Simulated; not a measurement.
This script for an SCF with some post-processing of VO₂, space group P4_2/mnm with the program through its Python package holds a mistake.

`analyse.py`:
```python
from pathlib import Path

import dft as az
import matplotlib.pyplot as plt
import numpy as np

system = (
    az.Lattice.from_parameters(4.53, 4.53, 2.869, alpha=90, beta=90, gamma=90)
    .space_group(231, hermann_mauguin="P42/mnm")
    .atom("V", [0.0, 0.0, 0.0])
    .atom("O", [0.305, 0.305, 0.0])
    .moments(V=1.0)
)

setup = (
    system.calculation()
    .spin("collinear")
    .occupations(az.OccupationsMethod.FERMI_DIRAC)
    .functional("PBEsol")
    .scf(tolerance=1e-07)
    .kpoints(6, 6, 9)
    .basis(470)
    .compute(potential_components=True, band_table=True, density=True)
)
out = setup.run(threads=1)
r = out.report

print("%-22s %14.5f eV" % ("F = E - TS", r["free_energy_ev"]))
print("%-22s %14.5f eV" % ("E", r["internal_energy_ev"]))
print("%-22s %14.5f eV" % ("Harris-Foulkes", r["harris_foulkes_ev"]))
print("%-22s %14.5f eV" % ("Fermi level", r["fermi_energy_ev"]))

print("site moments (muB):", [round(m, 2) for m in r["site_moments_mub"]])
print("electrons up, down:", [round(n, 3) for n in r["spin_occupation_sums"]])

folder = Path(out.write_results("parts"))
text = (folder / "v_comp_z.tsv").read_text().splitlines()
rows = np.array([line.split() for line in text if not line.startswith("#")], dtype=float)
print(text[0])
print(np.array2string(rows[:: max(len(rows) // 12, 1)], precision=3, suppress_small=True))

eps, occ = np.array(r["eigenvalues_ev"]), np.array(r["occupations"])
wk = np.tile(r["kweights"], len(eps) // len(r["kweights"]))
print(f"sum of w f eps = {wk @ (eps * occ).sum(axis=1):.4f} eV, reported band energy {r['components']['e_band']:.4f} eV")

field = sum(channel.density_e_per_ang3 for channel in out.density().channels[:2])
fig, ax = plt.subplots(figsize=(4, 3.4))
shown = ax.imshow(np.log10(np.clip(field[:, :, 0].T, 1e-3, None)), origin="lower", extent=(0, 1, 0, 1))
fig.colorbar(shown, label="log10 density (e/A^3)")
ax.set(xlabel="fraction of grid vector 1", ylabel="fraction of grid vector 2")
fig.savefig("density_plane.png", dpi=100)
print(f"plane through the origin: {field[:, :, 0].min():.4f} to {field[:, :, 0].max():.4f} e/A^3")
```

```console
$ python analyse.py
Traceback (most recent call last):
  File "analyse.py", line 9, in <module>
    .space_group(231, hermann_mauguin="P42/mnm")
     ~~~~~~~~~~~^^^^^^^^^^^^^^^^^^^^^^^^^^^^^^^^
  ...
dft.errors.InputError: .space_group(231): the space groups are numbered 1 to 230, got 231  [crystal.space_group]
```
(Library frames cut from the traceback.)

What is wrong, and how is it mended?

The fault: space groups are numbered 1 to 230. Mended:

```diff
--- before
+++ after
@@ -8,3 +8,3 @@
     az.Lattice.from_parameters(4.53, 4.53, 2.869, alpha=90, beta=90, gamma=90)
-    .space_group(231, hermann_mauguin="P42/mnm")
+    .space_group(136, hermann_mauguin="P42/mnm")
     .atom("V", [0.0, 0.0, 0.0])
```

With that change:

Running `python analyse.py` prints:
```text
F = E - TS                -8018.32901 eV
E                         -8018.21038 eV
Harris-Foulkes            -8018.32901 eV
Fermi level                  11.03959 eV
site moments (muB): [0.8, 0.8, -0.04, -0.04, -0.04, -0.04]
electrons up, down: [25.985, 24.015]
# z_ang	v_loc[eV]	v_h[eV]	v_xc_up[eV]	v_xc_dn[eV]
[[  0.     -1.435   4.245 -12.645 -12.368]
 [  0.239   1.825   2.095 -12.243 -12.038]
 [  0.478   8.606  -2.126 -11.501 -11.294]
 [  0.717  12.62   -4.183 -11.047 -10.816]
 [  0.956   8.606  -2.126 -11.501 -11.294]
 [  1.195   1.825   2.095 -12.243 -12.038]
 [  1.435  -1.435   4.245 -12.645 -12.368]
 [  1.674   1.825   2.095 -12.243 -12.038]
 [  1.913   8.606  -2.126 -11.501 -11.294]
 [  2.152  12.62   -4.183 -11.047 -10.816]
 [  2.391   8.606  -2.126 -11.501 -11.294]
 [  2.63    1.825   2.095 -12.243 -12.038]]
sum of w f eps = -444.6274 eV, reported band energy -444.6274 eV
plane through the origin: 0.0379 to 16.5706 e/A^3
```

Absolute energies stand on the zero of these potentials, so only differences at equal settings mean something. A total without «per atom» is that of the cell as typed. The magnetic order follows from the starting moments and needn't be the lowest. The computed bands are complete only to about 2.3 eV above the Fermi level. For a metal this k-point mesh is coarse: on a finer one energies can move by several to tens of meV an atom and pressures by half a GPa or more, differences at one mesh by less. Only differences from the Fermi energy are physical; the zero of the scale is a convention. This is a high-temperature or high-pressure form, not the ambient phase. Without a Hubbard U or exact exchange, semilocal functionals often make such 3d compounds metallic or too weakly gapped. Grid values close to the nuclei reflect the PAW or pseudopotential construction, not the all-electron fields. The starting cell is as deposited in a crystallographic database; the results hold for this polymorph, which needn't be the stable one. Gaps and levels are Kohn-Sham values on a finite set of k-points. Timing: 16 s on 1 thread of Arm Neoverse V2, with other jobs on the host, peak memory 0.55 GiB.

(Lines on the test bed's own set-up are left out of the output.)
